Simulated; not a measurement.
Runs of the program on Mg2Ge. It takes space group Fm-3m (No. 225, cubic). Conventional cell: a = 6.378 Å, b = 6.378 Å, c = 6.378 Å, α = 90.00°, β = 90.00°, γ = 90.00°. Ge (site symmetry m-3m) has 8 Mg at 2.76 Å as nearest neighbours. Around Mg (site symmetry -43m) lie 4 Ge at 2.76 Å.

```tsv
task	level	cutoff (eV)	points for each segment of the path	gap on the mesh (eV)	pressure (GPa)	V0 of scaled cells (Å³/atom)	B0 (GPa)
equation of state	PBEsol	420	-	-	-	21.47	(c)
band structure	PBE	420	14	0.28	(a)	-	-
band structure	r2SCAN	500	14	0.58	(b)	-	-
band structure	LDA	420	14	0.27	-2.3	-	-
band structure	PBEsol	420	14	0.22	-0.4	-	-
equation of state	r2SCAN	500	-	-	-	21.50	56
equation of state	LDA	420	-	-	-	20.69	57
```

Alike in all rows: potentials or basis built-in PAW; no spin polarisation; cell as given; k mesh 7 × 7 × 7; smearing fermi-dirac 0.05 eV.

Task: Estimate the missing entries.

Result: (a) 1.0; (b) -0.3; (c) 53.

Caveats: the k mesh misses the band edges, so the gap on the mesh is wider than the one along the path (some runs); the PAW data sets come from PBE, with cores solved anew for the run's functional, which leaves a small shift of forces and pressure (some runs); the PAW data sets were made with another functional, which shifts forces and pressure a little (some runs).

A k mesh can miss the band edges, and the runs leave out spin-orbit coupling on Ge.

Wall time of the runs with 3 atoms in the input: PBE band structure, 5.1 s; PBEsol band structure, 5.2 s; LDA band structure, 7.5 s; LDA equation of state, 11 s; PBEsol equation of state, 11 s; r2SCAN band structure, 17 s; r2SCAN equation of state, 30 s. They ran on 2 threads of Arm Neoverse N1. The times give a sense of scale, and aren't a controlled comparison. The hosts were shared, and the program was a development build.
